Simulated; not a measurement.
Runs of the program on TaGa3. Symmetry: I4/mmm, No. 139, tetragonal system. Conventional cell: a = 3.790 Å, b = 3.790 Å, c = 8.940 Å, α = 90.00°, β = 90.00°, γ = 90.00°. Ta (site symmetry 4/mmm) has 12 Ga at 2.68 to 2.93 Å as nearest neighbours. Around Ga (site symmetry -4m2) lie 8 Ga at 2.68 to 2.93 Å and 4 Ta at 2.93 Å. Around Ga (site symmetry 4/mmm) lie 4 Ta at 2.68 Å and 8 Ga at 2.93 Å.

```tsv
level	cutoff (eV)	gap on the mesh (eV)	pressure (GPa)	relaxed volume (Å³/atom)
r2SCAN	500	none	0.0	15.56
PBEsol	420	none	0.0	15.39
revPBE	420	none	0.0	16.32
LDA	420	none	0.0	(a)
RPBE	420	none	0.0	(b)
BLYP	420	none	0.0	17.01
```

Alike in all rows: task relaxation of cell and atoms; potentials or basis built-in PAW; no spin polarisation; cell relaxed; k mesh 10 × 10 × 10; smearing fermi-dirac 0.05 eV.

Problem. Estimate the missing entries.

Solution. (a) 14.96; (b) 16.43.

Caveats: the plane-wave basis is chosen anew once the cell has moved, so the energies of steps on either side of that aren't comparable; the PAW data sets come from PBE, with cores solved anew for the run's functional, which leaves a small shift of forces and pressure.

A k mesh can miss the band edges, and the runs leave out spin-orbit coupling on Ga, Ta.

A gap of «none» marks a metal or a gap under the smearing width.

Runs at the PBE level aren't shown here.

Wall time of the runs with 4 atoms in the input: revPBE cell relaxation, 27 s; LDA cell relaxation, 29 s; BLYP cell relaxation, 29 s; RPBE cell relaxation, 29 s; PBEsol cell relaxation, 32 s; r2SCAN cell relaxation, 66 s. They ran on 2 threads of Intel Xeon Platinum 8375C (Ice Lake). Each time covers all that its run computed. The hosts were shared with other jobs. The program was a development build.
